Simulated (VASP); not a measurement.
ZrSnTe:

```
CELL_PARAMETERS angstrom
4.09708 0.00000 0.00000
0.00000 4.09708 0.00000
0.00000 0.00000 8.78584
ATOMIC_POSITIONS crystal
Te 0.00000 0.50000 0.38059
Te 0.50000 0.00000 0.61941
Sn 0.50000 0.50000 0.00000
Sn 0.00000 0.00000 0.00000
Zr 0.00000 0.50000 0.73643
Zr 0.50000 0.00000 0.26357
```

The cell comes from a database or a generator and needn't be the stable form of this composition.

```yaml
Program: VASP 6.6.1
Task: relaxation of cell and atoms
Functional: LDA
Potentials_or_basis: VASP PAW LDA potentials, release 64 (Te, Sn_d, Zr_sv)
Cutoff: 600 eV
k_mesh: 5 × 5 × 3
Occupations: fermi-dirac, width 0.05 eV
Spin: no spin polarisation
Hubbard_terms: Zr d U = 4 eV
```

At the start: pressure -2.1 GPa; volume 24.58 Å³/atom.

Problem. How do energy, volume and symmetry change on relaxing?

Solution. Over 6 steps the energy falls by 4.5 meV/atom and the volume is 23.97 Å³/atom (-2.5 %); space group P4/nmm (No. 129, to 0.05 Å).

The path:
| step | energy change (eV) | largest force (eV/Å) | pressure (GPa) | volume (Å³) |
| --- | --- | --- | --- | --- |
| 1 | 0.0000 | 0.1301 | -2.12 | 147.48 |
| 2 | -0.0014 | 0.1320 | 2.34 | 140.64 |
| 3 | -0.0244 | 0.1331 | 0.04 | 143.95 |
| 4 | -0.0244 | 0.1332 | 0.08 | 143.88 |
| 5 | -0.0260 | 0.0839 | 0.07 | 143.86 |
| 6 | -0.0268 | 0.0193 | 0.05 | 143.84 |

Final structure:
```
Te Sn Zr
1.0
     4.05790    0.00000    0.00000
     0.00000    4.05790    0.00000
     0.00000    0.00000    8.73511
Te Sn Zr
2 2 2
Direct
  0.00000 0.50000 0.38263
  0.50000 0.00000 0.61737
  0.50000 0.50000 0.00000
  0.00000 0.00000 0.00000
  0.00000 0.50000 0.73557
  0.50000 0.00000 0.26443
```

Caveat: U without spin polarisation on a metal has little footing; the U is typed as a test and isn't derived for this compound.

The LDA+U cell relaxation behind this (6 atoms in its input) took 5.4 min of wall time on one MPI rank of Intel Xeon Platinum 8488C (Sapphire Rapids). The command was `mpirun -np 1 vasp_std > vasp.out`. The host was shared with other jobs.
